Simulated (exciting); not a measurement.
Here is an exciting sodium calculation.

Contents of input.xml:

```xml
<input>
  <title>AgI</title>
  <structure speciespath="./" tshift="false">
    <crystal scale="1">
      <basevect>7.284894210432 0.000000000000 0.000000000000</basevect>
      <basevect>0.000000000000 7.284894210432 0.000000000000</basevect>
      <basevect>0.000000000000 0.000000000000 7.284894210432</basevect>
    </crystal>
    <species speciesfile="I.xml" rmt="2.3">
      <atom coord="0.500000000000 0.500000000000 0.500000000000"/>
    </species>
    <species speciesfile="Ag.xml" rmt="2.3">
      <atom coord="0.000000000000 0.000000000000 0.000000000000"/>
    </species>
  </structure>
  <groundstate do="fromscratch" ngridk="7 7 7" rgkmax="9" gmaxvr="14" lmaxapw="10" lmaxmat="10" lmaxvr="8" stype="Gaussian" swidth="0.00183747" nempty="14" ValenceRelativity="iora*" epsengy="1e-05" epspot="1e-05" maxscl="60" tforce="true" outputlevel="normal">
    <libxc exchange="XC_GGA_X_RPBE" correlation="XC_GGA_C_PBE"/>
  </groundstate>
</input>
```

Potentials or basis: all-electron LAPW+lo, shipped species files, valence relativity iora*.

Run with:

```sh
$ OMP_NUM_THREADS=1 exciting_smp
```

Q: Predict the band gap on the k mesh.

A: 0.15 eV, indirect (least direct gap 1.04 eV).

Caveat: spin-orbit coupling is left out, which moves the levels of the heavy elements; an odd mesh through Γ misses points on the zone boundary, where band edges often lie.

The RPBE single point behind this (2 atoms in its input) took 77 s of wall time on one thread of Arm Neoverse V2. The host was shared, so the time is rough.
